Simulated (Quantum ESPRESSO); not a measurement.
# GeSe (Pnma) in Quantum ESPRESSO: a series of runs, part 2 of 2

Quantum ESPRESSO 7.5. The steps go on from the part before.

## 10. Band structure, PBE

Input file pw.in:

```
&CONTROL
  calculation = 'scf'
  prefix = 'pwscf'
  outdir = './tmp'
  pseudo_dir = './pseudo'
  tprnfor = .true.
  tstress = .true.
  disk_io = 'low'
/
&SYSTEM
  ibrav = 0
  nat = 8
  ntyp = 2
  ecutwfc = 55
  ecutrho = 440
  nbnd = 52
  occupations = 'smearing'
  smearing = 'fd'
  degauss = 0.00367493
/
&ELECTRONS
  conv_thr = 1.6d-09
  electron_maxstep = 120
  mixing_beta = 0.5
/
ATOMIC_SPECIES
Se    78.9710 Se_pbe_v1.uspp.F.UPF
Ge    72.6300 ge_pbe_v1.4.uspp.F.UPF
CELL_PARAMETERS angstrom
  10.7900000000    0.0000000000    0.0000000000
   0.0000000000    3.8200000000    0.0000000000
   0.0000000000    0.0000000000    4.3800000000
ATOMIC_POSITIONS angstrom
Se     1.5969200000    0.9550000000    2.2031400000
Se     6.9919200000    0.9550000000    4.3668600000
Se     3.7980800000    2.8650000000    0.0131400000
Se     9.1930800000    2.8650000000    2.1768600000
Ge     9.4844100000    0.9550000000    0.4642800000
Ge     4.0894100000    0.9550000000    1.7257200000
Ge     6.7005900000    2.8650000000    2.6542800000
Ge     1.3055900000    2.8650000000    3.9157200000
K_POINTS automatic
3 7 6 0 0 0
```

Input file bands.in:

```
&CONTROL
  calculation = 'bands'
  prefix = 'pwscf'
  outdir = './tmp'
  pseudo_dir = './pseudo'
  disk_io = 'low'
  verbosity = 'high'
/
&SYSTEM
  ibrav = 0
  nat = 8
  ntyp = 2
  ecutwfc = 55
  ecutrho = 440
  nbnd = 52
  occupations = 'smearing'
  smearing = 'fd'
  degauss = 0.00367493
/
&ELECTRONS
  conv_thr = 1d-08
  electron_maxstep = 120
  mixing_beta = 0.5
  diago_full_acc = .true.
/
ATOMIC_SPECIES
Se    78.9710 Se_pbe_v1.uspp.F.UPF
Ge    72.6300 ge_pbe_v1.4.uspp.F.UPF
CELL_PARAMETERS angstrom
  10.7900000000    0.0000000000    0.0000000000
   0.0000000000    3.8200000000    0.0000000000
   0.0000000000    0.0000000000    4.3800000000
ATOMIC_POSITIONS angstrom
Se     1.5969200000    0.9550000000    2.2031400000
Se     6.9919200000    0.9550000000    4.3668600000
Se     3.7980800000    2.8650000000    0.0131400000
Se     9.1930800000    2.8650000000    2.1768600000
Ge     9.4844100000    0.9550000000    0.4642800000
Ge     4.0894100000    0.9550000000    1.7257200000
Ge     6.7005900000    2.8650000000    2.6542800000
Ge     1.3055900000    2.8650000000    3.9157200000
K_POINTS crystal
60
 0.0000000000  0.0000000000  0.0000000000 1
 0.0000000000  0.0833333333  0.0000000000 1
 0.0000000000  0.1666666667  0.0000000000 1
 0.0000000000  0.2500000000  0.0000000000 1
 0.0000000000  0.3333333333  0.0000000000 1
 0.0000000000  0.4166666667  0.0000000000 1
 0.0000000000  0.5000000000  0.0000000000 1
 0.0000000000  0.5000000000  0.1000000000 1
 0.0000000000  0.5000000000  0.2000000000 1
 0.0000000000  0.5000000000  0.3000000000 1
 0.0000000000  0.5000000000  0.4000000000 1
 0.0000000000  0.5000000000  0.5000000000 1
 0.0000000000  0.4166666667  0.5000000000 1
 0.0000000000  0.3333333333  0.5000000000 1
 0.0000000000  0.2500000000  0.5000000000 1
 0.0000000000  0.1666666667  0.5000000000 1
 0.0000000000  0.0833333333  0.5000000000 1
 0.0000000000  0.0000000000  0.5000000000 1
 0.0000000000  0.0000000000  0.4000000000 1
 0.0000000000  0.0000000000  0.3000000000 1
 0.0000000000  0.0000000000  0.2000000000 1
 0.0000000000  0.0000000000  0.1000000000 1
 0.0000000000  0.0000000000  0.0000000000 1
 0.2500000000  0.0000000000  0.0000000000 1
 0.5000000000  0.0000000000  0.0000000000 1
 0.5000000000  0.0833333333  0.0000000000 1
 0.5000000000  0.1666666667  0.0000000000 1
 0.5000000000  0.2500000000  0.0000000000 1
 0.5000000000  0.3333333333  0.0000000000 1
 0.5000000000  0.4166666667  0.0000000000 1
 0.5000000000  0.5000000000  0.0000000000 1
 0.5000000000  0.5000000000  0.0833333333 1
 0.5000000000  0.5000000000  0.1666666667 1
 0.5000000000  0.5000000000  0.2500000000 1
 0.5000000000  0.5000000000  0.3333333333 1
 0.5000000000  0.5000000000  0.4166666667 1
 0.5000000000  0.5000000000  0.5000000000 1
 0.5000000000  0.4285714286  0.5000000000 1
 0.5000000000  0.3571428571  0.5000000000 1
 0.5000000000  0.2857142857  0.5000000000 1
 0.5000000000  0.2142857143  0.5000000000 1
 0.5000000000  0.1428571429  0.5000000000 1
 0.5000000000  0.0714285714  0.5000000000 1
 0.5000000000  0.0000000000  0.5000000000 1
 0.5000000000  0.0000000000  0.4285714286 1
 0.5000000000  0.0000000000  0.3571428571 1
 0.5000000000  0.0000000000  0.2857142857 1
 0.5000000000  0.0000000000  0.2142857143 1
 0.5000000000  0.0000000000  0.1428571429 1
 0.5000000000  0.0000000000  0.0714285714 1
 0.5000000000  0.0000000000  0.0000000000 1
 0.0000000000  0.0000000000  0.5000000000 1
 0.2500000000  0.0000000000  0.5000000000 1
 0.5000000000  0.0000000000  0.5000000000 1
 0.5000000000  0.5000000000  0.0000000000 1
 0.2500000000  0.5000000000  0.0000000000 1
 0.0000000000  0.5000000000  0.0000000000 1
 0.0000000000  0.5000000000  0.5000000000 1
 0.2500000000  0.5000000000  0.5000000000 1
 0.5000000000  0.5000000000  0.5000000000 1
```

Potentials or basis: SSSP 1.3 efficiency PBE.

Launch:

```bash
$ OMP_NUM_THREADS=1 mpirun -n 2 pw.x -nk 2 -in pw.in > pw.out
$ OMP_NUM_THREADS=1 mpirun -n 2 pw.x -nk 2 -in bands.in > bands.out
```

The run converged. Its results:

```
Free energy             : -14002.1274 eV
Pressure                : 3.2 GPa
Largest force           : 0.257 eV/Å
Band gap on the k mesh  : 0.63 eV, indirect (least direct gap 0.73 eV)
Band gap along the path : 0.67 eV, indirect (least direct gap 0.73 eV)
```

Forces in eV/Å, atoms in the order of the input:
```
Se  -0.255  0.000 -0.033
Se  -0.255  0.000  0.033
Se   0.255  0.000 -0.033
Se   0.255  0.000  0.033
Ge   0.204  0.000 -0.033
Ge   0.204  0.000  0.033
Ge  -0.204  0.000 -0.033
Ge  -0.204  0.000  0.033
```

Stress tensor (GPa, compression positive):
```
3.82 0.00 0.00
0.00 3.16 0.00
0.00 0.00 2.57
```

Levels at the corners of the path, in eV from the valence-band top:
```tsv
point	band 38	band 39	band 40	band 41	band 42	band 43
Γ	-1.07	-0.79	-0.06	0.67	2.68	2.77
X	-1.45	-1.19	-1.19	1.18	1.18	1.25
S	-2.24	-1.53	-1.53	2.99	2.99	3.30
Y	-0.98	-0.36	-0.36	1.37	1.37	2.13
Γ	-1.07	-0.79	-0.06	0.67	2.68	2.77
Z	-1.62	-0.37	-0.37	2.38	2.38	2.54
U	-1.58	-1.58	-1.58	1.51	1.51	1.51
R	-1.47	-1.47	-1.47	2.59	2.59	2.59
T	-0.62	-0.46	-0.46	1.42	1.42	2.09
Z	-1.62	-0.37	-0.37	2.38	2.38	2.54
Y	-0.98	-0.36	-0.36	1.37	1.37	2.13
T	-0.62	-0.46	-0.46	1.42	1.42	2.09
U	-1.58	-1.58	-1.58	1.51	1.51	1.51
X	-1.45	-1.19	-1.19	1.18	1.18	1.25
S	-2.24	-1.53	-1.53	2.99	2.99	3.30
R	-1.47	-1.47	-1.47	2.59	2.59	2.59
```
